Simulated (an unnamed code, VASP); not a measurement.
Two plane-wave programs on BaO2

INCAR

```
SYSTEM = BaO2
PREC = Accurate ; ENCUT = 600
EDIFF = 1E-7 ; ISMEAR = -1
SIGMA = 0.05 ; LREAL = .False.
LASPH = .True. ; NELM = 60
ALGO = Normal ; ISIF = 3
LWAVE = .False. ; LCHARG = .False.
GGA = B5 ; ALDAX = 1.0
AGGAX = 1.0 ; AGGAC = 1.0
ALDAC = 0.0 ; IVDW = 13
VDW_S6 = 1.0 ; VDW_S8 = 2.34076671
VDW_A1 = 0.44488865 ; VDW_A2 = 4.0933009
IBRION = 2 ; NSW = 40
EDIFFG = -0.01
```

The input KPOINTS:

```
regular mesh
0
Gamma
  10 10 10
  0 0 0
```

Contents of POSCAR:

```
BaO2
1.0
   -1.9008000000      1.9008000000      3.3893000000
    1.9008000000     -1.9008000000      3.3893000000
    1.9008000000      1.9008000000     -3.3893000000
Ba O
1 2
Direct
    0.0000000000      0.0000000000      0.0000000000
    0.6093000000      0.6093000000      0.0000000000
    0.3907000000      0.3907000000      0.0000000000
```

input.yaml

```yaml
crystal:
  lattice:
    - [-1.9008, 1.9008, 3.3893]
    - [1.9008, -1.9008, 3.3893]
    - [1.9008, 1.9008, -3.3893]
  atoms:
    - { symbol: Ba, position: [0.0, 0.0, 0.0] }
    - { symbol: O, position: [0.6093, 0.6093, 0.0] }
    - { symbol: O, position: [0.3907, 0.3907, 0.0] }
hamiltonian:
  xc: blyp
  pseudopotentials: { kind: paw }
  dispersion: d4
kpoints:
  mp_grid: { grid: [10, 10, 10] }
scf:
  occupations: { method: fermi_dirac, width: 0.05 }
output:
  forces: true
  stress: true
  eigenvalues: true
  write_density: true
  write_potential: true
  elf: true
  volumetric_format: npy
relax:
  f_tol: 0.01
  max_steps: 40
  cell: { stress_tol: 0.05 }
```

Alike in both runs: task relaxation of cell and atoms; functional BLYP; dispersion D4; k mesh 10 × 10 × 10; occupations fermi-dirac, width 0.05 eV; no spin polarisation.

```csv
,VASP,unnamed code
version,VASP 6.6.1,unnamed code
potentials or method,"VASP PAW PBE potentials, release 64 (Ba_sv, O)",unnamed-code PAW
plane-wave cutoff (eV),600,420
valence electrons in the cell,22,22
```

VASP gave:

| Item | Value |
| --- | --- |
| gap on the k mesh at the Fermi level, each at its own relaxed structure (eV) | 2.51 |
| relaxed volume (Å³/atom) | 17.44 |
| relaxed cell length with the largest relative difference (Å) | 4.433 |
| energy change over the relaxation (meV/atom) | -22 |

Question: Which values does the unnamed code return?

Answer: gap on the k mesh at the Fermi level, each at its own relaxed structure (eV): 2.58; relaxed volume (Å³/atom): 17.04; relaxed cell length with the largest relative difference (Å): 4.398; energy change over the relaxation (meV/atom): -10.

One of these differences is far larger than is usual between the two programs; its cause wasn't traced.

Caveats: spin-orbit coupling is left out, which moves the levels of the heavy elements; the PAW data sets were made with another functional, which shifts forces and pressure a little (VASP); the plane-wave basis is chosen anew once the cell has moved, so the energies of steps on either side of that aren't comparable (unnamed code); the pressure holds a Pulay correction of +0.6 GPa for the finite cutoff (unnamed code); the PAW data sets come from PBE, with cores solved anew for the run's functional, which leaves a small shift of forces and pressure (unnamed code). A k mesh can miss the band edges. Zero-point motion and thermal expansion aren't in these numbers.

Run times:

|  | VASP | unnamed code |
| --- | --- | --- |
| wall time | not given | 31 s |
| run on | 1 core | 1 thread |
| processor | Intel Xeon Platinum 8488C (Sapphire Rapids) | Intel Xeon at 2.3 GHz |
| launch command | `mpirun -np 1 vasp_std > vasp.out` | `dft run input.yaml --threads 1 --pin off --max-ram 3584MiB --backend cpu --events-out ev --progress --plain --runs-dir out` |

Each run was timed once on a shared host, so it is rough. The unnamed code's time covers its whole relaxation, of 8 steps. The unnamed code was a development build. These times show the scale of the cost.
